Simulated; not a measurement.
# TaS2: stress in a strained cell, part 2 of 2

Aim: deform TaS2 (equal xx and yy strain of -2 %) and compute stress, forces and field gradients with LAPW, PAW and all-electron datasets made for the crystal.

DFT PBE; a database cell (COD). «Crystal datasets» are all-electron PAW datasets made for this crystal. The steps go on from the part before.

## Step 5: Datasets made for this crystal

The input, input.yaml:

```yaml
crystal:
  lattice:
    - [3.2477207689, 0.0, 0.0]
    - [-1.6238603844, 2.8126086902, 0.0]
    - [0.0, 0.0, 12.097]
  atoms:
    - { symbol: Ta, position: [0.0, 0.0, 0.25] }
    - { symbol: Ta, position: [0.0, 0.0, 0.75] }
    - { symbol: S, position: [0.3333333333, 0.6666666667, 0.1212] }
    - { symbol: S, position: [0.6666666667, 0.3333333333, 0.6212] }
    - { symbol: S, position: [0.3333333333, 0.6666666667, 0.3788] }
    - { symbol: S, position: [0.6666666667, 0.3333333333, 0.8788] }
kpoints:
  mp_grid: { grid: [7, 7, 2] }
scf:
  occupations: { method: fermi_dirac, width: 0.01 }
hamiltonian:
  xc: pbe
  pseudopotentials: { kind: all_electron, datasets: crystal }
output:
  forces: true
  stress: true
  eigenvalues: true
  efg: { contact_densities: true }
```

Started as:

```bash
$ dft run input.yaml --threads 2 --pin off --max-ram 8192MiB --backend cpu --events-out ev --progress --plain --runs-dir out
```

The log of the run:

```text
hamiltonian.pseudopotentials.datasets: crystal makes datasets for this crystal and solves the spheres of its atoms anew in each pass: cutoff 420.0 eV, the density's 1680.0 eV; for an error of 0.50 meV an atom under PBE, 3.0 meV for the cell; an energy difference from a run of another recipe may be off by several times the error for the cell, under r2SCAN by more, where some 0.1 meV an atom stays at smaller errors; S in spheres of 1.058 Å, 6 of its electrons in bands; Ta in spheres of 1.376 Å, 27 of its electrons in bands
band count auto-derived: 51 (N_el = 78.0; filled up to band 39; 47 by the electrons, moments and atoms)
Ta: output.efg is read without spin–orbit coupling, which moves field gradients at and beside such atoms by some per cent and up to a factor of two; PAW files take it under magnetization.noncollinear and magnetization.spin_orbit
Engine: dft
Pseudopotentials: kind: all_electron
Pseudopotential: Ta, paw, valence charge 27, recommended cutoff 420 eV (normal), Koelling and Harmon's equation, gaussian nucleus
Pseudopotential: S, paw, valence charge 6, recommended cutoff 420 eV (normal), Koelling and Harmon's equation, gaussian nucleus
Functional definition: PBE
  parameter kappa = 0.804
  parameter beta = 0.06672455060314922
  exchange = pbe_x(kappa = kappa, mu = beta*pi^2/3)
  correlation = pbe_c(beta = beta)
Crystal: 6 atoms, lattice volume = 110.501 Å³
Basis set: ecut = 420 eV, 2177 PW (Γ), exchange–correlation on 48×48×162 points (8 copies of the dense FFT grid, shifted against one another)
Bands: 51, of which v1, the nominal top of the filled ones, is band 39 counted from 1 (38 counted from 0)
Symmetry: 24 space group operations
Space group: P63/mmc (ITA 194), of the structure as read, at distance tolerance 4.8e-5 Å
k-points: 16 of 98
Non-local potential: Ta, projectors of the file, l = 0: 2, l = 1: 2, l = 2: 1, l = 3: 2
Non-local potential: S, projectors of the file, l = 0: 1, l = 1: 1, l = 2: 2
PAW form: soft (Blöchl's): semilocal exchange-correlation on the pseudo side does not see the compensation charge
PAW one-centre angular grid: Ta, 590 points (default); XC on its mesh's 1823 points in the sphere
PAW one-centre angular grid: S, 110 points (default); XC on its mesh's 1901 points in the sphere
Initial density: superposition of atomic densities (neutral atoms: chi_scale 0, normalization atom)
Initial wavefunctions: pseudopotential atomic-orbital guess
Functional: x = pbe(κ = 0.804, μ = 0.2195149727645171), c = pbe(β = 0.06672455060314922)
iter 1 solved again at ethr=1.42e-2 eV; its pass at ethr=1.00e-1 eV (dr2=1.10e1 eV) is discarded
SCF iter   1: F=—  HF=-892597.834951 eV  |F-HF|=—  |Δ(HF+E_count)|=         —  Δρ=7.54e-2  dr2=1.03e1  ethr=1.42e-2  ⟨swp⟩=2.7  Hψ=4128  notcnv=0
preconditioner: auto → LDOS  [insulator: Δε(μ)=0.158 eV  Ē_g=16.115 eV  σ=0.010 eV  W_gap=0.79  n_scr=38 (ndim 8)  ℏωp=27.8 eV  f_vac=0.015  D(μ)=6.65/eV (n_scr^D=66)  ε∞_Penn≈4.0  β→1.0]
SCF iter   2: F=—  HF=-892595.129740 eV  |F-HF|=—  |Δ(HF+E_count)|=    2.71e0  Δρ=4.09e-2  dr2=2.73e0  ethr=1.32e-2  ⟨swp⟩=3.7  Hψ=2077  notcnv=0  defer=7
SCF iter   3: F=—  HF=-892595.185993 eV  |F-HF|=—  |Δ(HF+E_count)|=   5.63e-2  Δρ=2.12e-2  dr2=1.01e0  ethr=3.50e-3  ⟨swp⟩=3.6  Hψ=2023  notcnv=0  defer=3
SCF iter   4: F=—  HF=-892595.043503 eV  |F-HF|=—  |Δ(HF+E_count)|=   1.42e-1  Δρ=8.15e-3  dr2=1.27e-1  ethr=1.30e-3  ⟨swp⟩=3.2  Hψ=2097  notcnv=0  defer=1
SCF iter   5: F=—  HF=-892595.005350 eV  |F-HF|=—  |Δ(HF+E_count)|=   3.82e-2  Δρ=3.67e-3  dr2=4.39e-2  ethr=1.62e-4  ⟨swp⟩=3.4  Hψ=1676  notcnv=0  defer=6
iter 6 solved again at ethr=4.57e-6 eV; its pass at ethr=5.63e-5 eV (dr2=3.57e-3 eV) is discarded
SCF iter   6: F=—  HF=-892595.002014 eV  |F-HF|=—  |Δ(HF+E_count)|=   3.34e-3  Δρ=1.30e-3  dr2=3.52e-3  ethr=4.57e-6  ⟨swp⟩=3.1  Hψ=3689  notcnv=0  defer=10
SCF iter   7: F=—  HF=-892595.001721 eV  |F-HF|=—  |Δ(HF+E_count)|=   2.93e-4  Δρ=8.05e-4  dr2=7.93e-4  ethr=4.52e-6  ⟨swp⟩=3.7  Hψ=1635  notcnv=0  defer=7
SCF iter   8: F=—  HF=-892595.001924 eV  |F-HF|=—  |Δ(HF+E_count)|=   2.03e-4  Δρ=1.62e-4  dr2=1.56e-5  ethr=1.02e-6  ⟨swp⟩=3.6  Hψ=2002  notcnv=0  defer=4
SCF iter   9: F=—  HF=-892595.002129 eV  |F-HF|=—  |Δ(HF+E_count)|=   2.05e-4  Δρ=2.97e-5  dr2=5.44e-7  ethr=2.00e-8  ⟨swp⟩=3.2  Hψ=1644  notcnv=0  defer=1
SCF iter  10: F=-892595.002129 eV  HF=-892595.002129 eV  |F-HF|=4.66e-9  |Δ(HF+E_count)|=   3.68e-7  Δρ=7.76e-6  dr2=4.87e-8  ethr=6.97e-10  ⟨swp⟩=3.1  Hψ=1616  notcnv=0  defer=1
SCF 1 converged in 10 iterations: F = -892595.002133 eV  dr2 = 4.87e-8
  Residual-converged pass: ⟨swp⟩=3.9  Hψ=1786  notcnv=0  max |occ|·‖R‖ = 6.5e-6 eV (tolerance 6.7e-6 eV)  dr2=4.94e-8  dr2_onsite=1.57e-8  max |Δocc| = 7.8e-10
SCF converged after 10 iterations
Free energy (F): -892595.002133 eV
Harris-Foulkes:  -892595.002133 eV  (|F-HF|=4.66e-9)
Internal energy: -892595.000062 eV  (E = F + TS)
E sigma→0 (E₀):  -892595.001098 eV
Entropy (-TS):   -0.002071 eV (-0.345 meV/atom)
Past the cutoff: the bands carry plane waves up to 1.75 times it, of which those up to 1.5 times it add -0.000292 eV an atom, each by itself; the spheres take 0.000199 eV an atom off the energy for waves past 1.75 times it
By the cutoff:   a pressure is off by up to 0.006 GPa (1.2 times the spheres' own share and the shells' term, over an atom's volume, and 0.004 GPa: a bound that held against runs at twice the plane waves)
Past the cutoffs: a stress includes 0.0006 GPa for waves and charges beyond them, in addition to the slope of what the spheres take
In the spheres:  the bands' charges fall short by 1.3e-6 e at most (sound up to 1e-3)
Fermi energy:    12.936721 eV
--- Per-component energies (eV) ---
  The terms above E_closure are by the made datasets' own strengths, without shells solved beside the bands.
--- Forces (eV/Å), atoms counted from 1 ---
  atom   1  Ta    -0.00000000    -0.00000000     0.00000000
  atom   2  Ta     0.00000000     0.00000000     0.00000000
  atom   3  S     -0.00000000     0.00000000    -0.50123205
  atom   4  S      0.00000000    -0.00000000    -0.50123205
  atom   5  S     -0.00000000     0.00000000     0.50123205
  atom   6  S      0.00000000    -0.00000000     0.50123205
  max |Σ_I F_I| component: 4.63e-18 eV/Å
--- Stress (GPa, compression-positive) ---
       10.164764       0.000000       0.000000
        0.000000      10.164764       0.000000
        0.000000       0.000000       7.374626
  P = ⅓ Tr σ = 9.2347 GPa (92.347 kbar)
--- PAW observables at the nuclei: V_zz in 10²¹ V/m², potentials from the cell's mean, atoms counted from 1 ---
  atom   1  Ta V_zz =   -16.579162   η = -0.0000   by run symmetry: allowed
            electrostatic potential = -14489.013744 V   contact ρ = 8150600.174696 e/Å³
  atom   2  Ta V_zz =   -16.579162   η = 0.0000   by run symmetry: allowed
            electrostatic potential = -14489.013744 V   contact ρ = 8150600.174696 e/Å³
  atom   3  S  V_zz =    -3.101125   η = 0.0000   by run symmetry: allowed
            electrostatic potential = -1638.221503 V   contact ρ = 19787.425155 e/Å³
  atom   4  S  V_zz =    -3.101125   η = 0.0000   by run symmetry: allowed
            electrostatic potential = -1638.221503 V   contact ρ = 19787.425155 e/Å³
  atom   5  S  V_zz =    -3.101125   η = 0.0000   by run symmetry: allowed
            electrostatic potential = -1638.221503 V   contact ρ = 19787.425155 e/Å³
  atom   6  S  V_zz =    -3.101125   η = 0.0000   by run symmetry: allowed
            electrostatic potential = -1638.221503 V   contact ρ = 19787.425155 e/Å³
--- Band table (eV; the first three rows and the last of 16) ---
  k-point 0: bands = ["-54.7801", "-54.7801", "-21.3741", "-21.3740", "-21.1853", "-21.1853", "-21.1853", "-21.1853", "-6.6229", "-6.6228", "-6.5883", "-6.5883", "-6.5879", "-6.5879", "-6.5879", "-6.5879", "-6.5830", "-6.5830", "-6.5734", "-6.5734", "-6.5734", "-6.5734", "-1.5198", "-1.2409", "0.0034", "0.5228", "6.4741", "7.6967", "10.1931", "10.5348", "10.5348", "10.5718", "10.5718", "11.7316", "11.7316", "11.7656", "11.7656", "12.6390", "13.4285", "14.6665", "16.3224", "16.3224", "16.4369", "16.4369", "16.5350", "16.5350"]
  k-point 1: bands = ["-54.7801", "-54.7801", "-21.3741", "-21.3741", "-21.1853", "-21.1853", "-21.1853", "-21.1853", "-6.6229", "-6.6229", "-6.5883", "-6.5883", "-6.5879", "-6.5879", "-6.5879", "-6.5879", "-6.5830", "-6.5830", "-6.5734", "-6.5734", "-6.5734", "-6.5734", "-1.3988", "-1.3988", "0.2763", "0.2763", "6.9894", "6.9894", "10.5530", "10.5530", "10.5530", "10.5530", "11.2711", "11.2711", "11.7491", "11.7491", "11.7491", "11.7491", "14.2971", "14.2971", "16.3570", "16.3570", "16.3570", "16.3570", "16.5696", "16.5696"]
  k-point 2: bands = ["-54.7763", "-54.7763", "-21.3591", "-21.3590", "-21.2627", "-21.2627", "-21.2028", "-21.2028", "-6.6181", "-6.6180", "-6.5906", "-6.5906", "-6.5876", "-6.5876", "-6.5858", "-6.5858", "-6.5844", "-6.5844", "-6.5759", "-6.5759", "-6.5738", "-6.5738", "-1.2065", "-0.9304", "0.1209", "0.5949", "6.8471", "8.0543", "9.6924", "9.7691", "9.7705", "10.7958", "10.8572", "10.8732", "11.2467", "11.3349", "11.5527", "12.6407", "13.3175", "13.9162", "15.8726", "16.2094", "16.3788", "16.4563", "16.6153", "16.6795"]
  k-point 15: bands = ["-54.7582", "-54.7582", "-21.5097", "-21.5097", "-21.3974", "-21.3974", "-21.2870", "-21.2870", "-6.6091", "-6.6091", "-6.5950", "-6.5950", "-6.5913", "-6.5913", "-6.5836", "-6.5836", "-6.5801", "-6.5801", "-6.5801", "-6.5801", "-6.5740", "-6.5740", "0.7565", "0.7565", "0.9504", "0.9504", "7.7818", "7.7818", "7.8203", "7.8203", "9.1141", "9.1141", "9.5371", "9.5371", "10.0168", "10.0168", "11.1681", "11.1681", "13.4406", "13.4406", "15.9979", "15.9979", "17.0830", "17.0830", "18.0228", "18.0228"]
```

Run time: 16 s. Hardware: 2 threads of Arm Neoverse V2, shared host; peak memory 0.87 GiB.

Read from it: pressure 9.23 GPa; no gap; largest force 0.501 eV/Å; Vzz Ta1 -16.58 (η = 0.00), S3 -3.10 (η = 0.00) (10²¹ V/m²).

## Step 6: Stress and forces compared

Stress (GPa, compression positive):

| method | xx | yy | zz | yz | xz | xy |
| --- | --- | --- | --- | --- | --- | --- |
| LAPW | 10.17 | 10.17 | 7.38 | 0.00 | 0.00 | 0.00 |
| PAW | 10.15 | 10.15 | 7.38 | 0.00 | 0.00 | 0.00 |
| crystal datasets | 10.16 | 10.16 | 7.37 | 0.00 | 0.00 | 0.00 |

Forces (eV/Å):

| atom | LAPW x | LAPW y | LAPW z | PAW x | PAW y | PAW z | crystal datasets x | crystal datasets y | crystal datasets z |
| --- | --- | --- | --- | --- | --- | --- | --- | --- | --- |
| Ta1 | 0.000 | 0.000 | 0.000 | 0.000 | 0.000 | 0.000 | 0.000 | 0.000 | 0.000 |
| Ta2 | 0.000 | 0.000 | 0.000 | 0.000 | 0.000 | 0.000 | 0.000 | 0.000 | 0.000 |
| S3 | 0.000 | 0.000 | -0.501 | 0.000 | 0.000 | -0.503 | 0.000 | 0.000 | -0.501 |
| S4 | 0.000 | 0.000 | -0.501 | 0.000 | 0.000 | -0.503 | 0.000 | 0.000 | -0.501 |
| S5 | 0.000 | 0.000 | 0.501 | 0.000 | 0.000 | 0.503 | 0.000 | 0.000 | 0.501 |
| S6 | 0.000 | 0.000 | 0.501 | 0.000 | 0.000 | 0.503 | 0.000 | 0.000 | 0.501 |

| method | pressure (GPa) | largest force (eV/Å) | Vzz Ta1 (10²¹ V/m²) | Vzz S3 (10²¹ V/m²) | SCF cycles, all passes |
| --- | --- | --- | --- | --- | --- |
| LAPW | 9.24 | 0.501 | – | – | 10 |
| PAW | 9.23 | 0.503 | -17.28 | -3.10 | 6 |
| crystal datasets | 9.23 | 0.501 | -16.58 | -3.10 | 10 |

## Step 7: Results

What follows sums up all 2 parts.

| quantity | value |
| --- | --- |
| pressure | LAPW 9.24, PAW 9.23, crystal datasets 9.23 GPa |
| largest shear or deviatoric stress (LAPW) | 1.86 GPa |

The largest part of the stress beyond the pressure is 1.86 GPa in size, in the zz component; the atoms are carried along and not relaxed. No run of the undeformed cell stands beside it, so the pressure holds what the given cell had before the change. Crystal datasets: stress within 0.01 GPa of LAPW, forces within 1 meV/Å. Spin-orbit coupling is left out, though the cell holds Ta; in elements this heavy it can shift bands and gaps by tenths of an eV.
